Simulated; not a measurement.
# CaMg2As2: the cell at several levels of theory

The task here is to estimate one member of a computed series from the others.

The runs shown are made with an electronic-structure code. PAW datasets, plane waves, zero pressure. The values are computed, spin-unpolarised, and not measurements.

### The structure to begin with

The symmetry is P-3m1 (No. 164, trigonal); conventional cell a = 4.340 Å, c = 7.130 Å, 23.26 Å³ an atom. Around Ca lie 6 As at 3.08 Å; around Mg lie 4 As at 2.64–2.73 Å; around As lie 4 Mg at 2.64–2.73 Å and 3 Ca at 3.08 Å.

The structure in full:

```
CELL_PARAMETERS angstrom
4.34000 0.00000 0.00000
-2.17000 3.75855 0.00000
0.00000 0.00000 7.13000
ATOMIC_POSITIONS crystal
Ca 0.00000 0.00000 0.00000
Mg 0.33333 0.66667 0.63420
Mg 0.66667 0.33333 0.36580
As 0.33333 0.66667 0.25070
As 0.66667 0.33333 0.74930
```

The first run:

Contents of input.yaml:

```yaml
crystal:
  lattice:
    - [4.34, 0.0, 0.0]
    - [-2.17, 3.7585502524, 0.0]
    - [0.0, 0.0, 7.13]
  atoms:
    - { symbol: Ca, position: [0.0, 0.0, 0.0] }
    - { symbol: Mg, position: [0.3333333333, 0.6666666667, 0.6342] }
    - { symbol: Mg, position: [0.6666666667, 0.3333333333, 0.3658] }
    - { symbol: As, position: [0.3333333333, 0.6666666667, 0.2507] }
    - { symbol: As, position: [0.6666666667, 0.3333333333, 0.7493] }
kpoints:
  mp_grid: { grid: [6, 6, 4] }
hamiltonian:
  xc: pbe
scf:
  occupations: { method: fermi_dirac, width: 0.02 }
relax:
  f_tol: 0.005
  cell: {}
```

Started as:

```console
dft run input.yaml --threads 2 --pin off --max-ram 29491MiB --backend cpu --events-out ev --progress --plain --runs-dir out
```

Among the steps run: Relaxing with PBE; Relaxing with r2SCAN; PBEsol: cell and atoms; Relaxing with LDA.

One table of the session follows, with a row left open; its other results are not shown here.

```
 level  a (Å)  c (Å)  volume (Å³/atom)
   PBE  4.377  7.140            23.687
r2SCAN  4.347  7.116            23.293
PBEsol      ?      ?                 ?
   LDA  4.286  6.935            22.061
```

**Question.** Estimate the row for PBEsol.

As computed: a (Å): 4.335; c (Å): 7.031; volume (Å³/atom): 22.890. In the column «a (Å)» it lies between LDA (4.286) and r2SCAN (4.347).

LDA gives the smallest cell and PBE the largest; they differ by 7.4 % in volume, a mean of 2.4 % in length.

Wall time of the runs with 5 atoms in the input: LDA relaxation, 12 s; PBEsol relaxation, 13 s; PBE relaxation, 13 s; r2SCAN relaxation, 28 s. They ran on 2 threads of AMD EPYC 7R13 (Zen 3). Each time covers all that its run computed. The hosts were shared with other jobs. The program was a development build.
